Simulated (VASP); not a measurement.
Write the native input for VASP 6.6.1 that does the following.

```yaml
Task: single point
Functional: LDA
Potentials_or_basis: VASP PAW LDA potentials, release 64 (Mn_pv, O)
Cutoff: 520 eV
k_mesh: 8 × 8 × 8
Occupations: fermi-dirac, width 0.05 eV
Spin: no spin polarisation
Supercell_matrix: "[1, 0, 0, 0, 1, 0, 0, 0, 2]"
Further_INCAR_settings: ALGO = Normal; EDIFF = 1e-06; NBANDS = 27
```

The structure of MnO lies in POSCAR:

```
MnO
1.0
    0.0000000000      2.2220003300      2.2220003300
    2.2220003300      0.0000000000      2.2220003300
    4.4440006600      4.4440006600      0.0000000000
Mn O
2 2
Direct
    0.0000000000      0.0000000000      0.0000000000
    0.0000000000      0.0000000000      0.5000000000
    0.5000000000      0.5000000000      0.2500000000
    0.5000000000      0.5000000000      0.7500000000
```

These files were run (other wordings do the same):

INCAR

```
ALGO = Normal
EDIFF = 1E-6
ENCUT = 520
GGA = CA
ISIF = 2
ISMEAR = -1
LASPH = T
LCHARG = T
LELF = T
LREAL = F
LVHAR = T
LWAVE = F
NBANDS = 27
NELM = 150
PREC = Accurate
SIGMA = 0.05
```

KPOINTS

```
k-points
0
Gamma
  8 8 8
```

Potentials or basis: VASP PAW LDA potentials, release 64 (Mn_pv, O).

Run with:

```console
$ cat potpaw_LDA.64/Mn_pv/POTCAR potpaw_LDA.64/O/POTCAR > POTCAR
$ mpirun -np 1 vasp_std > vasp.out
```

Results of the run:

```json
{
 "Pressure": "-46.4 GPa",
 "Band gap on the k mesh": "none (metal or under the smearing width)"
}
```

Caveat: the pressure on the cell as given is tens of GPa; the run has no spin polarisation; semilocal functionals often make such compounds metallic where correlation or magnetic order opens a gap, which also shifts bond lengths.

Run time: 47 s on 1 thread of Intel(R) Xeon(R) Platinum 8488C (Sapphire Rapids), with other jobs on the host, peak memory 0.18 GiB.
